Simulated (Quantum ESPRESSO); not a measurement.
**SiO2 under changes of volume**

One of the cells (16.791 Å³/atom); the others are scaled copies at fixed shape and fractional positions:

```
CELL_PARAMETERS angstrom
-5.10850 3.97895 2.47825
5.10850 -3.97895 2.47825
5.10850 3.97895 -2.47825
ATOMIC_POSITIONS crystal
Si 0.14340 0.89817 0.04157
Si 0.85660 0.10183 0.95843
Si 0.14340 0.60183 0.74523
Si 0.85660 0.39817 0.25477
O 0.90569 0.90569 0.00000
O 0.90569 0.40569 0.50000
O 0.03390 0.70843 0.82547
O 0.88296 0.20843 0.17453
O 0.12464 0.73590 0.23008
O 0.50582 0.89456 0.76992
O 0.12464 0.39456 0.88874
O 0.50582 0.23590 0.11126
```

```yaml
Program: Quantum ESPRESSO 7.5
Functional: LDA
Potentials_or_basis: GBRV 1.5 LDA
Cutoff: 612 eV
Density_cutoff: 4898 eV
k_mesh: 5 × 5 × 5
Occupations: fermi-dirac, width 0.05 eV
Spin: no spin polarisation
```

```tsv
volume (Å³/atom)	energy over the lowest point (meV/atom)	pressure (GPa)	gap on the mesh (eV)	largest force (eV/Å)
15.784	?	?	?	?
16.120	5.47	4.1	5.85	0.482
16.456	0.00	0.9	5.77	0.212
16.791	1.02	-2.0	5.67	0.415
17.127	7.90	-4.7	5.57	0.607
17.463	20.07	-7.1	5.46	0.784
17.799	36.99	-9.2	5.34	0.978
```

What does the run at 15.784 Å³/atom give?

Energy over the lowest point 18.13 meV/atom; pressure 7.8 GPa; gap on the mesh 5.93 eV; largest force 0.777 eV/Å.

Worked out: A Birch-Murnaghan fit of order 3 (a polynomial in V^(-2/3)) to the other rows has its minimum at 16.57 Å³/atom with B0 = V·E''(V) = 148 GPa and B' = 4.2 at fixed shape and positions, which overstates the stiffness. It gives 18.17 meV/atom at 15.784 Å³/atom, against the run's 18.13, and -dE/dV = 7.9 GPa, against 7.8. A parabola through the other rows of the gap, of slope -3.26 eV per unit of ln V there, extrapolates to 5.93 eV, against the run's 5.93.

Energies are extrapolated to zero smearing.

Caveats: an odd mesh through Γ misses points on the zone boundary, where band edges often lie.

Run times: 7 timed runs behind this (LDA single point; inputs of 12 atoms) needed 2.7 to 2.9 min of wall time each (median 2.8 min), on 2 MPI ranks of Arm Neoverse V1. Launch command: `OMP_NUM_THREADS=1 mpirun -n 2 pw.x -nk 2 -in pw.in > pw.out`. The hosts were shared, so the times are rough.
